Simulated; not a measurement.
# PbO: competing structures

Level of theory: DFT PBE, scalar-relativistic, plane waves, PAW. Settings: cutoff 420 eV, Γ-centred meshes spaced at most about 0.3 Å⁻¹, and about 0.25 Å⁻¹ or finer for metals (2π included), Gaussian smearing. No spin polarisation.

The zero of energy is the elements' standard structures at the same level (O₂ as a molecule); no fitted shifts are applied.

All energies are static (0 K, no zero-point motion). Larger cells and other orderings weren't all tried, so the list isn't exhaustive. Weakly bound directions are ill-defined at this level, which has no dispersion term (P4/nmm, Pca2_1, Pbcm, Pnma, I-42d and others), and this can change margins and order among such cells. These runs have no spin–orbit coupling, which can matter for Pb. Kohn–Sham gaps at this level usually fall short of measured ones. The missing spin–orbit coupling can work the other way here. The zero gap of P4_2/mmc may come from the functional, which often closes small gaps.

Invented guesses and database cells were relaxed alike, and ends that match in structure were merged. ΔE counts from the first row. Coordination counts O atoms around Pb (those within 1.25 times the shortest such distance or 1.15 times the sum of covalent radii; a plus sign parts nearer from farther groups; the shortest distance is added where it is long for a bond). The ends were matched against large subsets of the Crystallography Open Database and the Materials Project, so a missing match doesn't prove that a structure is unreported.

| # | reached from | type and space group | atoms | Å³/atom | coordination | ΔE (meV/atom) | gap on mesh (eV) | in databases |
| --- | --- | --- | --- | --- | --- | --- | --- | --- |
| 1 | a measured cell (COD) | litharge, P4/nmm (No. 129) | 4 | 23.0 | Pb 4 | 0 | 1.80 | COD |
| 2 | a Materials Project cell | Pca2_1 (No. 29) | 8 | 23.4 | Pb 3 | 16 | 2.35 | Materials Project |
| 3 | a cell as deposited in COD | Pbcm (No. 57) | 8 | 22.3 | Pb 2+2 | 17 | 2.30 | COD |
| 4 | GeS type (Pnma) | Pnma (No. 62) | 8 | 21.6 | Pb 3 | 43 | 1.93 | no match |
| 5 | CuPt (L1_1) type (R-3m), changed on relaxing | rock salt, Fm-3m (No. 225) | 2 | 18.2 | Pb 6 from 2.6 Å | 190 | 0.41 | no match |
| 6 | zinc blende type (F-43m) | zinc blende, F-43m (No. 216) | 2 | 22.7 | Pb 4 | 206 | 0.52 | no match |
| 7 | PdO type (P4_2/mmc) | P4_2/mmc (No. 131) | 4 | 21.0 | Pb 4 | 391 | 0.00 | no match |
| 8 | 3-connected net, two elements alternating | I-42d (No. 122) | 8 | 33.2 | Pb 2 | 426 | 1.77 | no match |
| 9 | random cell | caesium chloride, Pm-3m (No. 221) | 2 | 16.6 | Pb 8 from 2.8 Å | 508 | 0.17 | no match |
| 10 | random cell with space group Amm2 | Cmmm (No. 65) | 4 | 67.1 | Pb 2 | 606 | 0.89 | no match |

The lowest: Space group P4/nmm (No. 129), tetragonal, a = 4.056 Å, c = 5.594 Å. Pb has 4 O at 2.35 Å; around O lie 4 Pb at 2.35 Å and 4 O at 2.87 Å. Its energy over the elements is −1.096 eV/atom. It is a structure that the Crystallography Open Database (COD) lists.

```cif
data_structure
_symmetry_space_group_name_H-M 'P4/nmm:1'
_symmetry_Int_Tables_number 129
_cell_length_a 4.0559
_cell_length_b 4.0559
_cell_length_c 5.5942
_cell_angle_alpha 90.000
_cell_angle_beta 90.000
_cell_angle_gamma 90.000
_cell_volume 92.02
loop_
_atom_site_label
_atom_site_type_symbol
_atom_site_symmetry_multiplicity
_atom_site_Wyckoff_symbol
_atom_site_fract_x
_atom_site_fract_y
_atom_site_fract_z
_atom_site_occupancy
Pb1 Pb 2 c 0.00000 0.50000 0.21287 1
O1 O 2 a 0.00000 0.00000 0.00000 1
```

The second: Space group Pca2_1 (No. 29), orthorhombic, a = 5.713 Å, b = 6.275 Å, c = 5.214 Å. Around Pb lie 3 O at 2.25–2.28 Å; O is surrounded by 3 Pb at 2.25–2.28 Å. Counting O atoms around Pb, the first has Pb 4 and the second has Pb 3. Cells relaxed within their symmetry can be saddle points.

```
Pb O
1.0
     5.71305    0.00000    0.00000
     0.00000    6.27476    0.00000
     0.00000    0.00000    5.21384
Pb O
4 4
Cartesian
  2.7237 1.8057 4.0017
  5.5802 4.4691 4.0017
  2.9893 4.4691 1.3948
  0.1328 1.8057 1.3948
  0.5718 2.3737 4.4423
  3.4283 3.9011 4.4423
  2.2847 2.3737 1.8354
  5.1413 3.9011 1.8354
```

Some structure types and database cells were kept out of the candidates from the start, so a known form may be missing.
